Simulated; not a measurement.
**MnPd (P4/mmm): spiral at q = 0**

Computed with DFT, PBEsol, all-electron LAPW, scalar-relativistic.

Command: `dft run input.yaml --threads 2 --pin off --max-ram 5120MiB --backend cpu --events-out ev --progress --plain --runs-dir out`

```yaml
crystal:
  lattice:
    - [2.877, 0.0, 0.0]
    - [0.0, 2.877, 0.0]
    - [0.0, 0.0, 3.585]
  atoms:
    - { symbol: Mn, position: [0.0, 0.0, 0.0], spin: 3.9, spin_axis: [1.0, 0.0, 0.0] }
    - { symbol: Pd, position: [0.5, 0.5, 0.5], spin: 0.4, spin_axis: [1.0, 0.0, 0.0] }
magnetization:
  noncollinear: true
  spin_spiral: { q: [0.0, 0.0, 0.0] }
kpoints:
  mp_grid: { grid: [12, 12, 7] }
scf:
  occupations: { method: fermi_dirac, width: 0.1 }
  lower_state_search: "off"
hamiltonian:
  xc: pbesol
  pseudopotentials: { kind: all_electron, lapw: { basis_error: 0.001 } }
output:
  eigenvalues: false
```

Log:

```
settings of this run that can trade accuracy for cost: output.eigenvalues: false. Do not mix this run's numbers with those of runs without the same settings; the input reference describes each key
LAPW: plane waves up to 8.287 Å⁻¹, error target 1.0e-3 eV per atom; small_component_spin mean_spin; Mn in spheres of 1.324 Å, 15 of its electrons in bands, Dirac shells []; Pd in spheres of 1.388 Å, 28 of its electrons in bands, Dirac shells [] (how accurate: hamiltonian.pseudopotentials.lapw.basis_error, Limitations)
Engine: dft
Pseudopotentials: kind: all_electron
Pseudopotential: Mn, LAPW, valence charge 15, lapw/all_electron/scalar/gaussian/Mn, Koelling and Harmon's equation, gaussian nucleus
Pseudopotential: Pd, LAPW, valence charge 28, lapw/all_electron/scalar/gaussian/Pd, Koelling and Harmon's equation, gaussian nucleus
Functional definition: PBEsol
  exchange = pbesol_x
  correlation = pbesol_c
Crystal: 2 atoms, lattice volume = 29.674 Å³
Basis set: ecut = 261.6225486359342 eV, 285 PW (Γ), exchange–correlation at level 2
Bands: 52, of which v1, the nominal top of the filled ones, is band 43 counted from 1 (42 counted from 0)
Symmetry: 16 space group operations
k-points: 112 of 1008
Spin spiral: q = (0, 0, 0) of the reciprocal vectors; moments are told in the frame that turns with it, a site's in that at the site
Non-local potential: Mn, projectors of the file, none
Non-local potential: Pd, projectors of the file, none
Initial density: superposition of atomic densities (chi_scale 0.1, normalization cell)
Starting moments: Σ|m| = 4.3 μB on 2 of 2 sites
Initial wavefunctions: plane waves of lowest kinetic energy (no species holds an atomic orbital)
Functional: x = pbesol(κ = 0.804, μ = 0.12345679012345678), c = pbesol(β = 0.046)
iter 1 solved again at ethr=8.64e-2 eV; its pass at ethr=1.00e-1 eV (dr2=3.71e1 eV) is discarded
SCF iter   1: F=—  HF=-168745.580685 eV  |F-HF|=—  |Δ(HF+E_count)|=         —  Δρ=2.49e-1  dr2=3.71e1  dr2_m=9.35e-1  ethr=8.64e-2  |M|=2.01e0 ∫|m|=2.08e0 μB  β_m=0.30  ⟨swp⟩=2.0  Hψ=35830  notcnv=0
preconditioner: auto → Kerker (q_TF=auto, 2.902 Å⁻¹)  [metal: Δε(μ)=0.007 eV  Ē_g=5.968 eV  σ=0.100 eV  W_gap=0.02  n_scr=14 (ndim 8)  ℏωp=28.1 eV  f_vac=0.000  D(μ)=3.49/eV (n_scr^D=40)]
spin=Noncollinear: Kerker preconditioning applied to the charge; magnetization (m_x, m_y, m_z) channels mix plain (no charge-response kernel on spin).
SCF iter   2: F=—  HF=-168756.615455 eV  |F-HF|=—  |Δ(HF+E_count)|=    1.10e1  Δρ=1.96e-1  dr2=2.03e1  dr2_m=6.77e-1  ethr=8.64e-2  |M|=1.54e0 ∫|m|=1.60e0 μB  β_m=0.30  ⟨swp⟩=2.0  Hψ=16919  notcnv=0
iter 3 solved again at ethr=2.74e-3 eV; its pass at ethr=4.71e-2 eV (dr2=1.18e0 eV) is discarded
SCF iter   3: F=—  HF=-168739.189500 eV  |F-HF|=—  |Δ(HF+E_count)|=    1.74e1  Δρ=4.77e-2  dr2=1.18e0  dr2_m=1.20e-1  ethr=2.74e-3  |M|=3.62e0 ∫|m|=3.64e0 μB  β_m=0.30  ⟨swp⟩=2.0  Hψ=28340  notcnv=0
SCF iter   4: F=—  HF=-168738.426937 eV  |F-HF|=—  |Δ(HF+E_count)|=         —  Δρ=4.34e-2  dr2=2.00e-2  dr2_m=1.28e-1  ethr=2.74e-3  |M|=3.97e0 ∫|m|=4.00e0 μB  β_m=1.00  ⟨swp⟩=2.0  Hψ=16902  notcnv=0
the basis was enlarged: its passes take 7.1 MiB over the memory plan, 2 of 2 planned eigensolver slots
[...]
SCF iter  11: F=—  HF=-168738.688852 eV  |F-HF|=—  |Δ(HF+E_count)|=   2.63e-5  Δρ=2.48e-4  dr2=2.18e-5  dr2_m=1.19e-7  ethr=2.35e-7  |M|=4.35e0 ∫|m|=4.42e0 μB  β_m=0.76  ⟨swp⟩=2.0  Hψ=17201  notcnv=0
SCF iter  12: F=—  HF=-168738.688853 eV  |F-HF|=—  |Δ(HF+E_count)|=   7.81e-7  Δρ=1.02e-4  dr2=3.65e-6  dr2_m=1.37e-8  ethr=5.08e-8  |M|=4.35e0 ∫|m|=4.42e0 μB  β_m=0.88  ⟨swp⟩=2.0  Hψ=17201  notcnv=0
SCF iter  13: F=—  HF=-168738.688853 eV  |F-HF|=—  |Δ(HF+E_count)|=   2.12e-7  Δρ=3.29e-5  dr2=6.74e-7  dr2_m=1.46e-9  ethr=8.48e-9  |M|=4.35e0 ∫|m|=4.42e0 μB  β_m=0.80  ⟨swp⟩=2.0  Hψ=17201  notcnv=0
SCF iter  14: F=—  HF=-168738.688852 eV  |F-HF|=—  |Δ(HF+E_count)|=   2.15e-7  Δρ=1.83e-5  dr2=2.19e-7  dr2_m=9.38e-10  ethr=1.57e-9  |M|=4.35e0 ∫|m|=4.42e0 μB  β_m=0.69  ⟨swp⟩=2.0  Hψ=17201  notcnv=0
iter 15 did not close the SCF: its close was put off for a basis of augmented plane waves that was refined there (scf_convergence_deferred on its scf_iter line)
SCF iter  15: F=-168738.688852 eV  HF=-168738.688852 eV  |F-HF|=5.70e-9  |Δ(HF+E_count)|=   5.82e-8  Δρ=3.99e-6  dr2=9.42e-9  dr2_m=1.18e-11  ethr=5.09e-10  |M|=4.35e0 ∫|m|=4.42e0 μB  β_m=0.85  ⟨swp⟩=2.0  Hψ=17201  notcnv=0
SCF iter  16: F=—  HF=-168738.688896 eV  |F-HF|=—  |Δ(HF+E_count)|=         —  Δρ=1.51e-6  dr2=8.16e-10  dr2_m=6.38e-11  ethr=2.19e-11  |M|=4.35e0 ∫|m|=4.42e0 μB  β_m=0.85  ⟨swp⟩=2.0  Hψ=17201  notcnv=0
the basis was enlarged: its passes take 10.2 MiB over the memory plan, 2 of 2 planned eigensolver slots
SCF iter  17: F=-168738.688897 eV  HF=-168738.688897 eV  |F-HF|=2.53e-8  |Δ(HF+E_count)|=   6.08e-7  Δρ=2.31e-6  dr2=2.68e-10  dr2_m=3.63e-10  ethr=1.06e-11 (applied; sched 1.90e-12)  |M|=4.35e0 ∫|m|=4.42e0 μB  ⟨swp⟩=2.1  Hψ=17210  notcnv=0
SCF 1 converged in 17 iterations: F = -168738.688897 eV  dr2 = 2.68e-10
SCF converged after 17 iterations
Magnetization: |M| = 4.3492 μB,  M = (+4.3492, +0.0000, +0.0000) μB
Absolute magnetization: 4.4228 μB (∫|m|)
  site 0: m = (+3.9356, +0.0000, +0.0000) μB, |m| = 3.9356 μB  (R = 1.32 Å)
  site 1: m = (+0.3572, -0.0000, +0.0000) μB, |m| = 0.3572 μB  (R = 1.39 Å)
Free energy (F): -168738.688897 eV
Harris-Foulkes:  -168738.688897 eV  (|F-HF|=2.53e-8)
Internal energy: -168738.653893 eV  (E = F + TS)
E sigma→0 (E₀):  -168738.671395 eV
Entropy (-TS):   -0.035004 eV (-17.502 meV/atom)
Fermi energy:    18.273977 eV
--- Per-component energies (eV) ---
  E_band       = -3429.654701
  E_kinetic    = 175108.187119
  E_xc         = -5249.474504
  E_electrostatic = -338597.366508  (all electrons and nuclei)
  E_smearing   = -0.035004  (= −TS)
  E_closure    = 0.000000  (closes the sum)
  E_atoms      = -168724.008830  (free atoms, spherical and without spin; not in F)
  Σ components = -168738.688897   (vs F -168738.688897, Δ=0.00e0)
  Basis errors (estimates in eV, not in F): energy 2.5e-4 per atom: plane waves 2.1e-4 (1.1e-4 summed), levels above the bands 7.1e-27, relativity 1.5e-8, radial functions 4.2e-5, core shells 4.2e-8; eigenvalues (radial functions only) 1.4e-6; not estimated: angular momenta, meshes, grids; target (lapw.basis_error) 1.0e-3; muffin-tin radii Mn 1.324 Å, Pd 1.388 Å
settings of this run that can trade accuracy for cost: output.eigenvalues: false. Do not mix this run's numbers with those of runs without the same settings; the input reference describes each key
```

Site moments (μB): Mn1 3.94, Pd2 0.36. Cell moment 4.35 μB in the turning frame.

The runs typed with the search for lower states off end where their start leads. These are results for the start and cell typed. The real compound can order otherwise, in a larger cell, or not at all, since semilocal functionals without spin fluctuations often overstate magnetism; near a collapse of the moment, mesh and smearing move it by tens of per cent.

It took 110 s on 2 threads of Intel(R) Xeon(R) 6975P-C (Granite Rapids), with other jobs on the host, peak memory 1.1 GiB.
